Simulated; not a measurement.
input.yaml for CaPd

```yaml
crystal:
  lattice:
    - [0.0, 3.50568548, 0.0]
    - [3.50568548, 0.0, 0.0]
    - [0.0, 0.0, 3.50568548]
  atoms:
    - { symbol: Ca, position: [0.0, 0.0, 0.0] }
    - { symbol: Pd, position: [0.5, 0.5, 0.5] }
basis:
  ecutwfc: 420
  precision: f64
kpoints:
  mp_grid: { grid: [4, 4, 4] }
hamiltonian:
  xc: pbesol
scf:
  occupations: { method: fermi_dirac, width: 0.054 }
  max_iter: 93
output:
  forces: true
  stress: true
  eigenvalues: true
```

Command:

```bash
dft run input.yaml --threads 1 --pin off --max-ram 1331MiB --backend cpu --events-out ev --progress --plain --runs-dir out
```

Output, shortened (HF is the Harris–Foulkes energy, dr2 the density residual in eV):

```text
Pseudopotential: Ca, paw, valence charge 10, recommended cutoff 420 eV (normal)
Pseudopotential: Pd, paw, valence charge 18, recommended cutoff 420 eV (normal)
Crystal: 2 atoms, lattice volume = 43.084 Å³
Basis set: ecut = 420 eV, 847 PW (Γ), exchange–correlation on 48×48×48 points (8 copies of the dense FFT grid, shifted against one another)
Bands: 18, of which v1, the nominal top of the filled ones, is band 14 counted from 1 (13 counted from 0)
Symmetry: 48 space group operations
Space group: Pm-3m (ITA 221), of the structure as read, at distance tolerance 3.5e-5 Å
k-points: 10 of 64
PAW frozen core: Ca, regenerated for the run's functional, and the local potential with it (the file was generated under x = pbe(κ = 0.804, μ = 0.2195), c = pbe(β = 0.0667))
PAW frozen core: Pd, regenerated for the run's functional, and the local potential with it (the file was generated under x = pbe(κ = 0.804, μ = 0.2195), c = pbe(β = 0.0667))
Initial density: superposition of atomic densities, corrected by the library's trained network
SCF iter   1: HF=-8701.393452 eV  Δρ=5.46e-3  dr2=9.39e-3
SCF iter   2: HF=-8701.391193 eV  Δρ=3.16e-3  dr2=4.15e-3
SCF iter   3: HF=-8701.390532 eV  Δρ=1.45e-3  dr2=9.21e-4
SCF iter   4: HF=-8701.390379 eV  Δρ=3.87e-4  dr2=4.37e-5
SCF iter   5: HF=-8701.390363 eV  Δρ=4.89e-5  dr2=7.71e-7
SCF iter   6: HF=-8701.390364 eV  Δρ=2.11e-5  dr2=2.87e-7
SCF iter   7: F=-8701.390364 eV  HF=-8701.390364 eV  Δρ=3.42e-6  dr2=1.07e-8
SCF 1 converged in 7 iterations: F = -8701.390364 eV  dr2 = 1.07e-8
SCF converged after 7 iterations
Free energy (F): -8701.390364 eV
E sigma→0 (E₀):  -8701.380630 eV
Entropy (-TS):   -0.019468 eV (-9.734 meV/atom)
Fermi energy:    11.480746 eV
--- Forces (eV/Å), atoms counted from 1 ---
  atom   1  Ca    -0.00000000     0.00000000     0.00000000
  atom   2  Pd     0.00000000     0.00000000     0.00000000
--- Stress (GPa, compression-positive) ---
       -0.172591       0.000000       0.000000
        0.000000      -0.172591       0.000000
        0.000000       0.000000      -0.172591
  P = ⅓ Tr σ = -0.1726 GPa (-1.726 kbar)
```

These settings were drawn at random to show what each does; none of the numbers is a converged property of the crystal.

Wall times with 2 atoms in the input: PBE single point, 0.38 s; PBEsol single point, 2.6 s. They ran on one thread (processor not recorded). Each time covers all that its run computed. The program was a development build.
